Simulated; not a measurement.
Crystal: CuPd (Skaergaardite).

```
Pd Cu
1.0
     2.98800    0.00000    0.00000
     0.00000    2.98800    0.00000
     0.00000    0.00000    2.98800
Pd Cu
1 1
Direct
  0.50000 0.50000 0.50000
  0.00000 0.00000 0.00000
```

A run of the program on this cell left the log below. Logs are shortened: lines on timing, memory, paths and dates and some standing lists are left out, and cuts for length are marked.

```text
GPUs: using 1 of 1 available (devices: 1).
Engine: dft, x86_64-unknown-linux-gnu
Pseudopotentials: kind: paw
Pseudopotential: Pd, paw, valence charge 18, recommended cutoff 420 eV (normal), Pd.paw
Pseudopotential: Cu, paw, valence charge 19, recommended cutoff 420 eV (normal), Cu.paw
Functional definition: B3LYP
  parameter a0 = 0.2
  parameter ax = 0.72
  parameter ac = 0.81
  exchange = (1 - a0 - ax)*slater_x + ax*b88_x + a0*exact_x
  correlation = (1 - ac)*vwn_rpa_c + ac*lyp_c
device memory: the entry about to start is reckoned to put 0.4 GiB on a device that reports 36.5 GiB free (of which the cap on the GPU budget leaves the run 18.0 GiB)
GPU FFT provider: cuFFT
GPU libraries: cuBLAS 13.8.2, cuFFT 12.4.0, cuSOLVER 12.3.4
Crystal: 2 atoms, lattice volume = 26.677 Å³
Basis set: ecut = 420 eV, 485 PW (Γ), exchange–correlation on 40×40×40 points (8 copies of the dense FFT grid, shifted against one another)
Bands: 23, of which v1, the nominal top of the filled ones, is band 19 counted from 1 (18 counted from 0)
Symmetry: 48 space group operations
Space group: Pm-3m (ITA 221), of the structure as read, at distance tolerance 3.0e-5 Å
k-points: 10 of 125
Non-local potential: Pd, projectors of the file, l = 0: 2, l = 1: 2, l = 2: 2, l = 3: 1
Non-local potential: Cu, projectors of the file, l = 0: 3, l = 1: 2, l = 2: 3, l = 3: 1
PAW form: soft (Blöchl's): semilocal exchange-correlation on the pseudo side does not see the compensation charge
PAW frozen core: Pd, regenerated for the run's functional, and the local potential with it (the file was generated under x = pbe(κ = 0.804, μ = 0.2195149727645171), c = pbe(β = 0.06672455060314922))
PAW frozen core: Cu, regenerated for the run's functional, and the local potential with it (the file was generated under x = pbe(κ = 0.804, μ = 0.2195149727645171), c = pbe(β = 0.06672455060314922))
[... 386 lines left out ...]
hybrid SCF converged: 2 outer / 4 inner (+0 warm-up), last move |dexx| = 1.05e-12 eV, tail = 2.40e-11 eV
Stability not checked: this state was not tested for a lower state beside it, because the functional holds exact exchange (a hybrid, or Hartree-Fock), whose exchange loop this test does not read (fock_operator; see scf.lower_state_search)
Free energy (F): -13617.661598 eV
Frozen-core exchange: fock
Harris-Foulkes:  -13617.661598 eV  (|F-HF|=9.09e-12)
Internal energy: -13617.654927 eV  (E = F + TS)
E sigma→0 (E₀):  -13617.658263 eV
Entropy (-TS):   -0.006672 eV (-3.336 meV/atom)
Fermi energy:    16.257988 eV
--- Per-component energies (eV) ---
  E_band       = -616.830173
  E_kinetic    = 817.843864
  E_local      = -6140.825603  (includes V_loc(G=0)·N_el)
  E_nonlocal   = 617.449082
  E_hartree    = 2662.128380
  E_xc         = -209.270429
  E_vxc        = -263.581660  (∫ρ·V_xc dr)
  E_exx        = -156.294653  (= α·E_x^exact, valence–valence)
  E_paw        = -5337.935209  (= ΣΔE_a)
  E_vpaw       = -659.383878  (= ΣTr[D̂ρ^β])
  E_aug_tail   = 0.000395  (compensation charges beyond the density's cutoff)
  E_ewald      = -5870.269477
  E_core_change = -0.481275  (= ΣΔE_core)
  E_smearing   = -0.006672  (= −TS)
  E_closure    = -0.000001  (closes the sum)
  Σ components = -13617.661598   (vs F -13617.661598, Δ=3.64e-12)
--- Forces (eV/Å), atoms counted from 1 ---
  atom   1  Pd     0.00000000    -0.00000000     0.00000000
  atom   2  Cu     0.00000000    -0.00000000     0.00000000
  max |Σ_I F_I| component: 6.89e-26 eV/Å
--- Stress (GPa, compression-positive) ---
        0.000719       0.000000      -0.000000
        0.000000       0.000719       0.000000
        0.000000       0.000000       0.000719
  P = ⅓ Tr σ = 0.0007 GPa (0.007 kbar)
--- Band table (eV; the first three rows and the last of 10) ---
  k-point 0: bands = ["-99.9009", "-71.1308", "-56.1282", "-56.1282", "-56.1282", "-35.7658", "-35.7658", "-35.7658", "8.3317", "11.0220", "11.0220", "12.9104", "12.9104", "12.9104", "14.0955", "14.0955", "15.3007", "15.3007", "15.3007", "26.2447", "26.2447", "26.2447", "33.4134"]
  k-point 1: bands = ["-99.9007", "-71.1292", "-56.1306", "-56.1280", "-56.1280", "-35.7946", "-35.7648", "-35.7648", "9.1207", "11.3087", "11.3831", "12.9385", "12.9385", "13.0969", "13.8095", "14.2338", "14.7289", "14.7289", "15.1034", "22.8754", "27.6637", "27.6637", "32.9756"]
  k-point 2: bands = ["-99.9005", "-71.1267", "-56.1346", "-56.1278", "-56.1278", "-35.8413", "-35.7635", "-35.7635", "10.9781", "11.9338", "12.0610", "13.0554", "13.1361", "13.1361", "13.5182", "13.7901", "13.7901", "14.6707", "14.7148", "18.6663", "31.0368", "31.0368", "32.2655"]
  k-point 9: bands = ["-99.8998", "-71.1179", "-56.1342", "-56.1342", "-56.1342", "-35.8326", "-35.8322", "-35.8322", "11.6106", "11.9349", "11.9349", "12.7403", "12.7403", "12.7910", "13.8522", "13.8522", "15.1025", "15.1025", "21.2107", "24.1968", "24.4065", "24.4065", "28.0317"]
--- Relaxed structure (5 steps of the walk, 5 accepted, 2 SCFs on fresh bases) ---
  F+E_penalty+E_count = -13617.66159846 eV   max|allowed force component| = 0.000e0 eV/Å   (the final SCF, on the basis selected at the relaxed cell)
  cell:  # Å, volume = 28.5544 Å³
    - [3.0565008567371716, -8.024708101613482e-34, -6.419766481290786e-35]
    - [-6.740754805355324e-34, 3.0565008567371716, 0.0]
    - [6.419766481290786e-35, 0.0, 3.0565008567371716]
  atoms:
    - { symbol: Pd, position: [0.5, 0.5, 0.5] }
    - { symbol: Cu, position: [2.0142339612611874e-36, 4.699879242915291e-36, -1.2212900772576564e-48] }
```

Task: Write the input and the command behind it.

Result: Relaxation of cell and atoms with B3LYP, no spin polarisation. The files as run (others can give the same):

input
```
crystal:
  lattice:
    - [2.988, 0.0, 0.0]
    - [0.0, 2.988, 0.0]
    - [0.0, 0.0, 2.988]
  atoms:
    - { symbol: Pd, position: [0.5, 0.5, 0.5] }
    - { symbol: Cu, position: [0.0, 0.0, 0.0] }
hamiltonian:
  xc: b3lyp
  pseudopotentials: { kind: paw }
kpoints:
  mp_grid: { grid: [5, 5, 5] }
scf:
  occupations: { method: fermi_dirac, width: 0.05 }
output:
  forces: true
  stress: true
  eigenvalues: true
relax:
  f_tol: 0.01
  max_steps: 40
  cell: { stress_tol: 0.05 }
```

Caveat: the k mesh is coarse (spacing up to 0.42 Å⁻¹), so the values aren't converged, least of all with exact exchange; the plane-wave basis is chosen anew once the cell has moved, so the energies of steps on either side of that aren't comparable; the PAW data sets come from PBE, with cores solved anew for the run's functional, which leaves a small shift of forces and pressure.

Run time: the B3LYP cell relaxation behind this (2 atoms in its input) took 55 s of wall time on one NVIDIA H100 GPU, with 2 threads of AMD EPYC 7R13 (Zen 3). The host was shared, so the time is rough. The program was a development build.
